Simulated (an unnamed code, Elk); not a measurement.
Files that Elk wrote for Sn, in atomic units. Computed with Elk 11.2.3 with local patches, DFT, PBE, all-electron APW+lo, Dirac cores, scalar-relativistic bands.

```
CELL_PARAMETERS angstrom
-2.02919 2.02919 1.66076
2.02919 -2.02919 1.66076
2.02919 2.02919 -1.66076
ATOMIC_POSITIONS crystal
Sn 0.00000 0.00000 0.00000
```

The cell is the one relaxed in the Materials Project (mp-55), not relaxed further here; entries there can be hypothetical.

The runs use a Γ-centred 13×13×13 k mesh, Fermi–Dirac smearing of 0.0816 eV, R·Kmax = 8 on the mean sphere radius, lmax = 10, no spin polarisation; the unnamed code's LAPW agrees with Elk's plain run of this crystal in finding no gap (where the two part, Elk's levels and gaps are left out).

LINENGY.OUT

```
Species : 1 (Sn), atom : 1
 APW functions :
  l = 0, energy derivative = 0 :   0.1500000000    
  l = 1, energy derivative = 0 :   0.1500000000    
  l = 2, energy derivative = 0 :   0.1500000000    
  l = 3, energy derivative = 0 :   0.1500000000    
  l = 4, energy derivative = 0 :   0.1500000000    
  l = 5, energy derivative = 0 :   0.1500000000    
  l = 6, energy derivative = 0 :   0.1500000000    
  l = 7, energy derivative = 0 :   0.1500000000    
  l = 8, energy derivative = 0 :   0.1500000000    
  l = 9, energy derivative = 0 :   0.1500000000    
  l = 10, energy derivative = 0 :   0.1500000000    
 local-orbital functions :
  l.o. = 1, l = 0, energy derivative = 0 :   0.1500000000    
  l.o. = 1, l = 0, energy derivative = 1 :   0.1500000000    
  l.o. = 2, l = 1, energy derivative = 0 :   0.1500000000    
  l.o. = 2, l = 1, energy derivative = 1 :   0.1500000000    
  l.o. = 3, l = 2, energy derivative = 0 :   0.1500000000    
  l.o. = 3, l = 2, energy derivative = 1 :   0.1500000000    
  l.o. = 4, l = 1, energy derivative = 0 :   0.1500000000    
  l.o. = 4, l = 1, energy derivative = 0 :   -2.886981387    
  l.o. = 5, l = 2, energy derivative = 0 :   0.1500000000    
  l.o. = 5, l = 2, energy derivative = 0 :  -0.5410979260
```

EFG.OUT

```
(electric field gradient tensor is in Cartesian coordinates)
Species :    1 (Sn), atom :    1
 EFG tensor :
  0.4145483392E-01 -0.3519196779E-16 -0.1101244001E-15
 -0.3519196779E-16  0.4145483392E-01  0.6073919832E-16
 -0.1101244001E-15  0.6073919832E-16 -0.8290966785E-01
 trace :   0.1804112415E-15
 eigenvalues :
 -0.8290966785E-01  0.4145483392E-01  0.4145483392E-01
```

EVALCORE.OUT

```
Species :    1 (Sn), atom :    1
 n =  1, l =  0, k =  1 :   -1065.173770    
 n =  2, l =  0, k =  1 :   -160.4187403    
 n =  2, l =  1, k =  1 :   -149.8152398    
 n =  2, l =  1, k =  2 :   -141.3388951    
 n =  3, l =  0, k =  1 :   -30.63294330    
 n =  3, l =  1, k =  1 :   -26.32640884    
 n =  3, l =  1, k =  2 :   -24.77844362    
 n =  3, l =  2, k =  2 :   -17.17000245    
 n =  3, l =  2, k =  3 :   -16.85046018    
 n =  4, l =  0, k =  1 :   -4.512301213
```

Task: Convert the first atom's largest eigenvalue in EFG.OUT to Vzz in SI units.

Result: Elk prints second derivatives of an electron's potential energy, so Vzz = −(-0.0829) × 9.7174×10²¹ V/m² = 0.81×10²¹ V/m².

Task: The reference level, the Fermi level, lies at 0.24773 Ha. How far below it, in eV, is the 3d5/2 level of the first atom?

Result: 465.27 eV.

Wall time: unnamed code, 34 s, on one thread (processor not recorded). The unnamed code was a development build.
